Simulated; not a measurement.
## Relaxing MgSe

Level of theory: DFT PBE, scalar-relativistic, plane waves, PAW. Run with 420 eV cutoff, 6×6×4 k-mesh, Gaussian smearing of 0.02 eV, no spin polarisation.

What was changed in AlAs: Al → Mg, As → Se on all its sites, cell and atoms relaxed.

Command:

```bash
dft run input.yaml --threads 1 --pin off --max-ram 2560MiB --backend cpu --events-out ev --progress --plain --runs-dir out
```

Input:

```yaml
crystal:
  lattice:
    - [4.2741428141, 0.0, 0.0]
    - [-2.1370714071, 3.7015162564, 0.0]
    - [0.0, 0.0, 7.0231930971]
  atoms:
    - { symbol: Mg, position: [0.3333333333, 0.6666666667, 0.0006951203] }
    - { symbol: Mg, position: [0.6666666667, 0.3333333333, 0.5006951203] }
    - { symbol: Se, position: [0.3333333333, 0.6666666667, 0.3753048797] }
    - { symbol: Se, position: [0.6666666667, 0.3333333333, 0.8753048797] }
basis:
  ecutwfc: 420
kpoints:
  mp_grid: { grid: [6, 6, 4] }
hamiltonian:
  xc: pbe
scf:
  occupations: { method: gaussian, width: 0.02 }
output:
  forces: true
  stress: true
  eigenvalues: true
relax:
  adjacent_minimum: "off"
  f_tol: 0.01
  max_steps: 60
  cell: { stress_tol: 0.1 }
```

F is the free energy. Steps run on the plane waves of an earlier cell, but the last one, and at times one on the way, on a freshly chosen basis, so a repeated geometry can differ a little in energy.

Steps:

| step | F − F(1) (eV) | largest force component (eV/Å) | V (Å³/atom) | P (GPa) |
| --- | --- | --- | --- | --- |
| 1 | 0.0000 | 0.021 | 27.778 | -1.29 |
| 2 | -0.0171 | 0.011 | 26.888 | 0.08 |
| 3 | -0.0174 | 0.003 | 26.931 | 0.01 |
| 4 | -0.0173 | 0.003 | 26.931 | 0.01 |

Relaxed structure:

```
CELL_PARAMETERS angstrom
4.25560 0.00000 0.00000
-2.12780 3.68546 0.00000
0.00000 0.00000 6.86848
ATOMIC_POSITIONS crystal
Mg 0.33333 0.66667 0.99866
Mg 0.66667 0.33333 0.49866
Se 0.33333 0.66667 0.37734
Se 0.66667 0.33333 0.87734
```

The structure is hexagonal, space group P6_3mc (No. 186). Conventional cell: a = 4.256 Å, b = 4.256 Å, c = 6.868 Å, α = 90.00°, β = 90.00°, γ = 120.00°. Mg (site symmetry 3m) is surrounded by 4 Se at 2.59 to 2.60 Å. Around Se (site symmetry 3m) lie 4 Mg at 2.59 to 2.60 Å.

The run converged. Time: 23 s on 1 thread of Intel(R) Xeon(R) Processor @ 2.70GHz, with other jobs on the host, peak memory 0.39 GiB.